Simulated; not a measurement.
TaF3:

```
CELL_PARAMETERS angstrom
3.90120 0.00000 0.00000
0.00000 3.90120 0.00000
0.00000 0.00000 3.90120
ATOMIC_POSITIONS crystal
Ta 0.00000 0.00000 0.00000
F 0.00000 0.00000 0.50000
F 0.00000 0.50000 0.00000
F 0.50000 0.00000 0.00000
```

```yaml
Program: an electronic-structure code
Task: relaxation of cell and atoms
Functional: PBE
Dispersion: D3(BJ)-ATM
Potentials_or_basis: built-in PAW
Cutoff: "420 eV (not typed: the program's choice for these potentials)"
k_mesh: 7 × 7 × 7
Occupations: fermi-dirac, width 0.05 eV
Spin: no spin polarisation
```

At the start: volume 14.84 Å³/atom.

How do energy, volume and symmetry change on relaxing?

It ends after 8 steps and the volume is 17.39 Å³/atom (+17.1 %); space group Pm-3m (No. 221, to 0.05 Å).

Step by step:
```
step  energy change (eV)  largest force (eV/Å)  volume (Å³)
   1              0.0000                0.0000        59.37
   2             -0.5817                0.0000        67.36
   3             -0.5852                0.0000        68.21
   4             -0.5849                0.0000        68.35
   5             -0.6635                0.0000        68.35
   6             -0.6672                0.0000        69.35
   7             -0.6666                0.0000        69.55
   8             -0.6709                0.0000        69.55
```

Final structure:
```
Ta F
1.0
     4.11244    0.00000    0.00000
     0.00000    4.11244    0.00000
     0.00000    0.00000    4.11244
Ta F
1 3
Direct
  0.00000 0.00000 0.00000
  0.00000 0.00000 0.50000
  0.00000 0.50000 0.00000
  0.50000 0.00000 0.00000
```

Caveat: the volume moved by over 15 %; the plane-wave basis is chosen anew once the cell has moved, so the energies of steps on either side of that aren't comparable; the pressure holds a Pulay correction of +0.5 GPa for the finite cutoff; pairwise dispersion overbinds metals, which lowers pressure and volume.

Run time: a run of the calculation behind this (4 atoms in its input) took 11 s (wall time) on 2 threads of Arm Neoverse V1, with a peak memory of 0.34 GiB. Command: `dft run input.yaml --threads 2 --pin off --max-ram 5632MiB --backend cpu --events-out ev --progress --plain --runs-dir out`. The host was shared with other jobs. The program was a development build.
